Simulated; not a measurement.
EuN (Fm-3m); collinear moments without spin–orbit coupling.

```xyz
2
Lattice="0.0000 2.5070 2.5070 2.5070 0.0000 2.5070 2.5070 2.5070 0.0000" Properties=species:S:1:pos:R:3 pbc="T T T"
Eu    0.0000    0.0000    0.0000
N     2.5070    2.5070    2.5070
```

Geometry: a structure as deposited in COD; nothing is relaxed.

Settings: PBE, 9×9×9 k mesh, Fermi–Dirac smearing of 0.05 eV. PAW means the program on its default frozen-core files. Site moments are integrated in spheres about the atoms. Start moments (μB): Eu1 7.

The self-consistent cycle went as follows.

| iteration | Harris–Foulkes energy less the last (meV) | density residual (eV) | M (μB) | ∫|m| (μB) |
| --- | --- | --- | --- | --- |
| 1 | -1736.193 | 9.8e+00 | 6.0000 | 6.3297 |
| 2 | -302.717 | 2.2e+00 | 6.0000 | 6.4693 |
| 3 | 46.248 | 1.6e-01 | 6.0000 | 6.5998 |
| 4 | 29.868 | 3.5e-02 | 6.0000 | 6.6995 |
| 5 | 16.669 | 1.1e-02 | 6.0000 | 6.7187 |
| 6 | 5.636 | 9.6e-03 | 6.0000 | 6.7626 |
| 7 | -1.684 | 2.2e-03 | 6.0000 | 6.7857 |
| 8 | -1.999 | 1.3e-04 | 6.0000 | 6.7907 |
| 9 | -2.061 | 1.3e-05 | 6.0000 | 6.7914 |
| 10 | 0.001 | 8.6e-07 | 6.0000 | 6.7909 |
| 11 | 0.000 | 6.0e-08 | 6.0000 | 6.7909 |
| 12 | 0.000 | 8.6e-09 | 6.0000 | 6.7909 |
| 13 | 0.000 | 7.0e-09 | 6.0000 | 6.7909 |

Site moments (μB): Eu1 6.15, N2 -0.39. Cell moment 6.00 μB.

Without U a semilocal functional puts the f levels too near the Fermi level, which can change moments and the order of magnetic states; site and cell moments are spin moments. With open f shells a run can end in a state that isn't the lowest. The magnetic state is the one that this cell and start allow. It needn't be the compound's measured order, which may need a larger cell or be absent.

The run behind this (2 atoms in its input) needed 2.7 s (wall time) on 3 threads of Arm Neoverse V1, with a peak memory of 0.36 GiB. The command was `dft run input.yaml --threads 3 --pin off --max-ram 6144MiB --backend cpu --events-out ev --progress --plain --runs-dir out`. The host was shared with other jobs. The program was a development build.
